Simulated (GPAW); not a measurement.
# ScIn3 in GPAW: convergence with convergence criteria

Input of the first run (convergence criteria density=0.001 energy=0.01 eigenstates=0.0001); the others differ in this setting and in those tied to it:

Contents of run.py:

```python
from ase.dft.bandgap import bandgap
from ase.io import read, write
from ase.units import GPa
from gpaw import GPAW, PW, setup_paths

setup_paths.insert(0, '.')

atoms = read('POSCAR')

calc = GPAW(mode=PW(600),
            xc='PBEsol',
            kpts={'size': (5, 5, 5), 'gamma': True},
            occupations={'name': 'fermi-dirac', 'width': 0.05},
            nbands=41,
            convergence={'density': 0.001, 'energy': 0.01, 'eigenstates': 0.0001},
            maxiter=100,
            txt='gpaw.txt')
atoms.calc = calc
energy = atoms.get_potential_energy()
forces = atoms.get_forces()
stress = atoms.get_stress()
calc.write('gs.gpw')
write('result.traj', atoms)
print(f'Energy: {energy:.6f} eV')
print('Forces (eV/A):')
print(forces.round(4))
print('Stress (GPa):', (stress / GPa).round(3))
print('Fermi level:', round(calc.get_fermi_level(), 4), 'eV')
print(f'Gap: {bandgap(calc)[0]:.4f} eV, direct: {bandgap(calc, direct=True)[0]:.4f} eV')
```

File POSCAR:

```
ScIn3
1.0
    4.4600000000      0.0000000000      0.0000000000
    0.0000000000      4.4600000000      0.0000000000
    0.0000000000      0.0000000000      4.4600000000
In Sc
3 1
Direct
    0.5000000000      0.5000000000      0.0000000000
    0.5000000000      0.0000000000      0.5000000000
    0.0000000000      0.5000000000      0.5000000000
    0.0000000000      0.0000000000      0.0000000000
```

Potentials or basis: PAW data sets generated in the run's folder for this functional, pw.

The run is started by

```sh
$ gpaw-setup -f PBEsol In Sc
$ OMP_NUM_THREADS=1 python run.py
```

Hardware: 1 thread of Arm Neoverse V1, on a shared host.

| convergence criteria | energy less the tightest run, at zero smearing (meV/atom) | SCF cycles | CPU time (s) | peak memory (GiB) |
| --- | --- | --- | --- | --- |
| density=0.001 energy=0.01 eigenstates=0.0001 | 0.00 | 7 | 25 | 0.19 |
| default | 0.00 | 9 | 30 | 0.19 |
| density=1e-05 energy=1e-05 | 0.00 | 10 | 32 | 0.18 |
| density=1e-05 forces=0.0001 | 0.00 | 11 | 33 | 0.18 |
| density=1e-06 energy=1e-06 eigenstates=1e-10 | 0.00 | 12 | 37 | 0.18 |

Against the tightest run, the energy stays within 1 meV/atom from density=0.001 energy=0.01 eigenstates=0.0001 on. The tightest run that finished is the yardstick and may itself not be fully converged.
